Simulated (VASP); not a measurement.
EuO under changes of volume

One of the cells (17.354 Å³/atom); the others are scaled copies at fixed shape and fractional positions:

```xyz
2
Lattice="0.0000 2.5890 2.5890 2.5890 0.0000 2.5890 2.5890 2.5890 0.0000" Properties=species:S:1:pos:R:3 pbc="T T T"
Eu    0.0000    0.0000    0.0000
O     2.5890    2.5890    2.5890
```

- Program: VASP 6.6.1
- Functional: PBE
- Potentials or basis: VASP PAW PBE potentials, release 64 (Eu, O)
- Cutoff: 520 eV
- k mesh: 9 × 9 × 9
- Occupations: fermi-dirac, width 0.05 eV
- Spin: collinear spin, ferromagnetic start
- Starting moments: [7.0, 0.0] μB

```csv
volume (Å³/atom),energy over the lowest point (meV/atom),pressure (GPa),moment (μB per cell)
15.992,0.66,1.1,6.94
16.333,0.00,-1.0,6.95
16.673,3.47,-2.8,6.97
17.354,21.25,-5.9,6.98
17.694,34.79,-7.2,6.98
18.034,?,?,?
```

Task: What does the run at 18.034 Å³/atom give?

Result: Energy over the lowest point 50.94 meV/atom; pressure -8.3 GPa; moment 6.99 μB per cell.

Worked out: A Birch-Murnaghan fit of order 3 (a polynomial in V^(-2/3)) to the other rows has its minimum at 16.21 Å³/atom with B0 = V·E''(V) = 97 GPa and B' = 4.2. It gives 51.03 meV/atom at 18.034 Å³/atom, against the run's 50.94, and -dE/dV = -8.2 GPa, against -8.3. A parabola through the other rows of the moment, of slope -0.0162 μB per Å³/atom there, extrapolates to 6.98 μB, against the run's 6.99.

Energies are extrapolated to zero smearing.

Caveats: a cell with one magnetic atom can't hold antiferromagnetic order, which such compounds often take; without U or exact exchange the f levels are misplaced, which can close gaps and shift moments and volumes.

Cost: 6 timed runs behind this (PBE equation of state; inputs of 2 atoms) took 51 to 71 s of wall time each (median 59 s), on one MPI rank of AMD EPYC 9R45 (Zen 5). Launch command: `mpirun -np 1 vasp_std > vasp.out`. The hosts were shared, so the times are rough.
